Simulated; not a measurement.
What is wrong with this input? (Ti$_{2}$Co)

Intended: Ti$_{2}$Co, r2SCAN, plane waves and PAW. The input:

```yaml
crystal:
  lattice:
    - [0.0, 3.365, 3.365]
    - [3.365, 0.0, 3.365]
    - [3.365, 3.365, 0.0]
  atoms:
    - { symbol: Ti, position: [0.8412, 0.8412, 0.8412], spin: 0.19 }
    - { symbol: Ti, position: [0.8412, 2.5238, 2.5238], spin: 0.19 }
    - { symbol: Ti, position: [2.5238, 2.5238, 0.8412], spin: 0.19 }
    - { symbol: Ti, position: [2.5238, 0.8412, 2.5238], spin: 0.19 }
    - { symbol: Co, position: [3.365, 3.365, 3.365], spin: 1.58 }
    - { symbol: Co, position: [5.0475, 5.0475, 5.0475], spin: 1.58 }
basis:
  ecutwfc: 500
kpoints:
  mp_grid: { grid: [6, 6, 6] }
hamiltonian:
  xc: r2scan
scf:
  occupations: { method: gaussian, width: 0.1 }
  max_iter: 79
output:
  forces: true
  stress: true
  eigenvalues: true
  populations: true
magnetization:
  spin_polarized: true
```

Command:

```bash
dft run input.yaml --threads 1 --pin off --max-ram 2560MiB --backend cpu --events-out ev --progress --plain --runs-dir out
```

Output, shortened (HF is the Harris–Foulkes energy, dr2 the density residual in eV):

```text
Symmetry: 6 space group operations
Space group: R3m (ITA 160), of the structure as read, at distance tolerance 4.2e-5 Å
k-points: 32 of 216 (time reversal used)
PAW frozen core: Ti, regenerated for the run's functional (the file was generated under x = pbe(κ = 0.804, μ = 0.2195), c = pbe(β = 0.0667))
PAW frozen core: Co, regenerated for the run's functional (the file was generated under x = pbe(κ = 0.804, μ = 0.2195), c = pbe(β = 0.0667))
Initial density: superposition of atomic densities
Starting moments: Σ|m| = 3.92 μB on 6 of 6 sites
SCF iter   1: HF=-20193.337135 eV  Δρ=8.29e-2 (↑8.29e-2 ↓7.93e-2) dr2=3.53e1  dr2_τ=1.02e0  dr2_m=1.44e-1  M=3.434 μB ∫|m|=3.756 μB
spin=Collinear: Kerker preconditioning applied to the charge; magnetization (m = ρ↑ − ρ↓) channel mixes plain (no charge-response kernel on spin).
SCF iter   2: HF=-20223.353479 eV  Δρ=5.87e-2 (↑5.35e-2 ↓5.87e-2) dr2=2.07e1  dr2_τ=3.03e-2  dr2_m=3.97e-2  M=3.143 μB ∫|m|=3.851 μB  κ⁻¹=1.0e0(r=1)
SCF iter   3: HF=-20251.524105 eV  Δρ=3.55e-2 (↑3.52e-2 ↓3.55e-2) dr2=8.93e0  dr2_τ=1.71e-2  dr2_m=1.19e-2  M=2.770 μB ∫|m|=3.934 μB  κ⁻¹=1.9e-1(r=2)
SCF iter   4: HF=-20251.127881 eV  Δρ=3.24e-2 (↑2.93e-2 ↓3.24e-2) dr2=3.62e0  dr2_τ=2.99e-2  dr2_m=2.00e-2  M=2.560 μB ∫|m|=4.012 μB  κ⁻¹=3.8e-2(r=3)
   ...
SCF iter  22: HF=-20252.394202 eV  Δρ=4.41e-6 (↑3.37e-6 ↓4.41e-6) dr2=2.97e-8  dr2_τ=3.07e-10  dr2_m=3.10e-9  M=2.429 μB ∫|m|=4.209 μB  κ⁻¹=4.1e-5(r=8)
SCF iter  23: HF=-20252.394202 eV  Δρ=1.06e-5 (↑4.11e-6 ↓1.06e-5) dr2=1.05e-7  dr2_τ=1.27e-9  dr2_m=1.97e-8  M=2.429 μB ∫|m|=4.209 μB  κ⁻¹=8.2e-5(r=8)
SCF iter  24: F=-20252.394202 eV  HF=-20252.394202 eV  Δρ=4.42e-6 (↑1.99e-6 ↓4.42e-6) dr2=3.42e-8  dr2_τ=2.45e-10  dr2_m=1.46e-9  M=2.429 μB ∫|m|=4.209 μB
SCF 1 converged in 24 iterations: F = -20252.394202 eV  dr2 = 3.42e-8
this state was not tested for a lower state beside it, because the mixer in use, unlike msr1, does not test its closes by its own steps (another_mixer; see scf.mixing.algorithm and scf.lower_state_search)
SCF converged after 24 iterations
Magnetization: 2.4291 μB (42.2145 up, 39.7855 down)
Absolute magnetization: 4.2138 μB (∫|ρ↑−ρ↓|, with the PAW one-centre terms)
Per-site moments (μB) at R_I (Å): [(-0.4351, 0.9919), (0.0589, 0.6230), (0.0589, 0.6230), (0.0589, 0.6230), (1.1619, 0.8412), (1.7366, 0.9919)]
Free energy (F): -20252.394202 eV
E sigma→0 (E₀):  -20252.384957 eV
Entropy (-TS):   -0.018490 eV (-3.082 meV/atom)
Fermi energy:    16.985141 eV
--- Forces (eV/Å), atoms counted from 1 ---
  atom   1  Ti     0.46833586     0.46833586     0.46833586
  atom   2  Ti   -47.88801357    21.23555330    21.23555330
  atom   3  Ti    21.23555330    21.23555330   -47.88801357
  atom   4  Ti    21.23555330   -47.88801357    21.23555330
  atom   5  Co     3.97419773     3.97419773     3.97419773
  atom   6  Co     0.97439857     0.97439857     0.97439857
--- Stress (GPa, compression-positive) ---
      137.330057     -59.809536     -59.809536
      -59.809536     137.330057     -59.809536
      -59.809536     -59.809536     137.330057
  P = ⅓ Tr σ = 137.3301 GPa (1373.301 kbar)
```

**Question.** The run finished without an error. What is wrong all the same?

**Answer.** The fault is Cartesian positions typed as fractional ones. The positions, taken modulo the cell, no longer form the crystal. The cure is fractional positions.

Mended input, as a difference (which also takes the mesh and iteration limit of the reference run):

```diff
 crystal:
   atoms:
-    - { symbol: Ti, position: [0.8412, 0.8412, 0.8412], spin: 0.19 }
-    - { symbol: Ti, position: [0.8412, 2.5238, 2.5238], spin: 0.19 }
-    - { symbol: Ti, position: [2.5238, 2.5238, 0.8412], spin: 0.19 }
-    - { symbol: Ti, position: [2.5238, 0.8412, 2.5238], spin: 0.19 }
-    - { symbol: Co, position: [3.365, 3.365, 3.365], spin: 1.58 }
-    - { symbol: Co, position: [5.0475, 5.0475, 5.0475], spin: 1.58 }
+    - { symbol: Ti, position: [0.125, 0.125, 0.125], spin: 0.27 }
+    - { symbol: Ti, position: [0.625, 0.125, 0.125], spin: 0.27 }
+    - { symbol: Ti, position: [0.125, 0.125, 0.625], spin: 0.27 }
+    - { symbol: Ti, position: [0.125, 0.625, 0.125], spin: 0.27 }
+    - { symbol: Co, position: [0.5, 0.5, 0.5], spin: 1.55 }
+    - { symbol: Co, position: [0.75, 0.75, 0.75], spin: 1.55 }
 kpoints:
-  mp_grid: { grid: [6, 6, 6] }
+  mp_grid: { grid: [10, 10, 10] }
 scf:
-  max_iter: 79
```

With the mended input the run converges and gives a pressure of 23.96 GPa, site moments (μB) Ti +0.17 (×4), Co +1.44 (×2). The faulty run's energy lay 4.05 eV per atom higher. The faulty run also carried warnings: seeded moment not kept; stability check not made.

Time of the mended run: 79 s on 1 thread of AMD EPYC 7R43 64-Core Processor (Zen 3), with other jobs on the host, peak memory 0.87 GiB.